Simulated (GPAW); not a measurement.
**Ir: equation of state with r2SCAN**

Crystal: Ir.

```xyz
2
Lattice="2.7514 0.0000 0.0000 -1.3757 2.3828 0.0000 0.0000 0.0000 4.4623" Properties=species:S:1:pos:R:3 pbc="T T T"
Ir    0.0000    1.5885    1.1156
Ir    1.3757    0.7943    3.3467
```

This isn't the form of Ir at room conditions, which is fcc.

```yaml
Program: GPAW 26.7.0
Task: equation of state
Functional: r2SCAN
Potentials_or_basis: GPAW PAW data sets (gpaw-data 1.2.1)
Cutoff: 600 eV
Basis: pw
k_mesh: 9 × 9 × 5
Occupations: fermi-dirac, width 0.05 eV
Spin: no spin polarisation
```

```json
{
 "Equilibrium volume": "14.32 Å³/atom (rough: see the caveat)",
 "Bulk modulus at fixed shape and positions": "361 GPa (rough)"
}
```

Energy against volume, from the lowest point:
```csv
volume (Å³/atom),energy (meV/atom)
13.749,27.39
14.042,6.20
14.335,0.00
14.627,7.21
14.920,26.34
15.212,56.04
15.505,95.09
```

Run time: 6.8 min on 1 thread of Arm Neoverse V2, on a shared host, peak memory 0.91 GiB.

Caveat: the cell was scaled at fixed shape and fractional positions, which overstates the stiffness of a crystal with free parameters, most of all of layers and chains; the PAW data sets were made with another functional, which shifts forces and pressure a little. Spin-orbit coupling is left out, which matters for the levels of Ir.
